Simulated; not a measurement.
ThAs2, a database entry at a rescaled volume

```yaml
crystal:
  lattice:
    - [4.07450, 0.00000, 0.00000]
    - [0.00000, 4.07450, 0.00000]
    - [0.00000, 0.00000, 8.55087]
  atoms:
    - { symbol: As, position: [0.00000, 0.00000, 0.00000] }
    - { symbol: As, position: [0.50000, 0.50000, 0.00000] }
    - { symbol: As, position: [0.50000, 0.00000, 0.64000] }
    - { symbol: As, position: [0.00000, 0.50000, 0.36000] }
    - { symbol: Th, position: [0.50000, 0.00000, 0.28000] }
    - { symbol: Th, position: [0.00000, 0.50000, 0.72000] }
```

Single point with PBE, no spin polarisation. Cutoff 420 eV, PAW datasets, 8×8×4 Γ-centred k mesh, fermi-dirac filling (width 0.1 eV).

Q: Metal or insulator?

A: It is a metal, with about 2.1 states/eV a cell as the mean within 0.25 eV of the Fermi level, mostly As p (64 %) and Th f (18 %).

Q: Where is the largest force?

A: The largest is on As3 (and as large on other atoms): 0.15 eV/Å, components (0.00, 0.00, -0.15). It makes 103° with the line to a nearest neighbour, Th6 at 2.96 Å.

Q: What is the formation energy?

A: -1.04 eV an atom against the elements' usual phases (free molecules for gases, crystals otherwise, with no correction for O₂ or N₂), so it is bound against them; other compounds may still compete. Relaxing would lower it.

Q: Describe some of the short contacts.

A: As–As at 2.88 Å: least valence density 0.26 e/Å³ and ELF 0.46 there. As–Th at 2.96 Å: least valence density 0.32 e/Å³ and ELF 0.35 there. Both are smooth PAW fields, read partly inside the augmentation spheres.

Q: Which element gives electrons and which takes them?

A: Bader charges in e: Th +1.80, As -1.24 to -0.57. In the mean Th gives up most and As takes most.

Q: Is the cell too large or too small?

A: The pressure is 2.5 GPa (compression positive), so with the atoms held at these fractions the cell would first expand. The principal stresses 1.1, 3.3, 3.3 GPa differ, so its shape would change too.

Origin: a database entry at a rescaled volume.

Timing: the run behind this (6 atoms in its input) took 52 s (wall time) on one thread (processor not recorded). The program was a development build.
